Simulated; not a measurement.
**VRu: properties at the relaxed cell**

The task here is to estimate one member of a computed series from the others.

Computed with an electronic-structure code (DFT PBE, scalar-relativistic, plane waves, PAW, unless a step's input says otherwise).

1 further run of the same task is left out (set aside as unsound or not needed).

### Starting point

The structure is cubic, space group Pm-3m (No. 221). Conventional cell: a = 3.008 Å, b = 3.008 Å, c = 3.008 Å, α = 90.00°, β = 90.00°, γ = 90.00°. V (site symmetry m-3m) is surrounded by 8 Ru at 2.60 Å. Ru (site symmetry m-3m) has 8 V at 2.60 Å as nearest neighbours.

As a file:

```xyz
2
Lattice="3.0079 0.0000 0.0000 0.0000 3.0079 0.0000 0.0000 0.0000 3.0079" Properties=species:S:1:pos:R:3 pbc="T T T"
V     1.5040    1.5040    1.5040
Ru    0.0000    0.0000    0.0000
```

It is the result of an earlier relaxation at this level (volume 13.61 Å³/atom; gap on the mesh: none (metal), site moments up to 0.6 μB).

The first run:

Contents of input.yaml:

```yaml
crystal:
  lattice:
    - [3.0079377684, 0.0, 0.0]
    - [0.0, 3.0079377684, 0.0]
    - [0.0, 0.0, 3.0079377684]
  atoms:
    - { symbol: V, position: [0.5, 0.5, 0.5], spin: 0.64 }
    - { symbol: Ru, position: [0.0, 0.0, 0.0] }
basis:
  ecutwfc: 420
kpoints:
  mp_grid: { grid: [14, 14, 14] }
  band_path:
    path:
      - [[0.0, 0.0, 0.0], [0.0, 0.5, 0.0], [0.5, 0.5, 0.0], [0.0, 0.0, 0.0], [0.5, 0.5, 0.5], [0.0, 0.5, 0.0]]
      - [[0.5, 0.5, 0.5], [0.5, 0.5, 0.0]]
    npoints: 14
hamiltonian:
  xc: pbe
scf:
  occupations: { method: gaussian, width: 0.1 }
  n_extra_bands: 6
output:
  forces: true
  stress: true
  eigenvalues: true
  populations: true
  dos: { projected: true, de: 0.02, nscf_kmesh: { grid: [21, 21, 21] } }
  bader: true
  write_density: true
  write_potential: true
  elf: true
  volumetric_format: npy
magnetization:
  spin_polarized: true
checkpoint:
  read: start.run
  write: ck
  compress: false
  write_wavefunctions: false
  write_every: 100000
```

Started as:

```sh
> dft run input.yaml --threads 1 --pin off --max-ram 2560MiB --backend cpu --events-out ev --progress --plain --runs-dir out
```

Steps of the session up to this table: Bands, states and charges; The cell as listed, for comparison; The cell scaled to 0.97 of its volume; The cell scaled to 1.03 of its volume; The cell scaled to 0.94 of its volume; The cell scaled to 1.06 of its volume; Volume × 0.91; Point at V/V0 = 1.10; Volume × 0.88.

One of the session's tables, all rows but one given; the rest of the session is left out.

It belongs to the step «Fit of the equation of state». 

| volume (Å³/atom) | energy above the lowest point (meV/atom) | pressure (GPa) | largest moment (μB) |
| --- | --- | --- | --- |
| 11.975 | 185.2 | 41.13 | 0.00 |
| 12.383 | 97.8 | 27.95 | 0.11 |
| 12.791 | 40.9 | 16.94 | 0.29 |
| 13.199 | 9.8 | 7.76 | 0.46 |
| 13.607 | 0.0 | -0.01 | 0.58 |
| 14.016 | ? | ? | ? |
| 14.424 | 32.9 | -12.33 | 0.72 |
| 14.968 | 85.8 | -18.55 | 0.79 |

Estimate the missing values for volume (Å³/atom) = 14.016.

Worked estimate for «energy above the lowest point (meV/atom)». A straight line through the neighbours (13.607, 0.0) and (14.424, 32.9) gives 0.0 + (32.9 − 0.0) × (14.016 − 13.607) / (14.424 − 13.607) = 16.5; a parabola fitted to 4 rows on both sides gives 8.9.

**Answer.** energy above the lowest point (meV/atom): 8.6; pressure (GPa): -6.66; largest moment (μB): 0.66. In «energy above the lowest point (meV/atom)» the line misses by +7.9 and the parabola by +0.3.

Limits of these values: Warnings in the runs' records: stability check not made, seeded moment not kept.

Run times: 10 of the runs behind this (inputs of 2 atoms) needed 5.5 to 60 s of wall time each (median 5.9 s), on one thread of AMD EPYC 7R43 (Zen 3), where recorded. Of these: PBE single point (8 runs), 5.5 to 12 s each; PBE cell relaxation, 60 s. This isn't a like-for-like benchmark. Some hosts were shared, and the program was a development build.
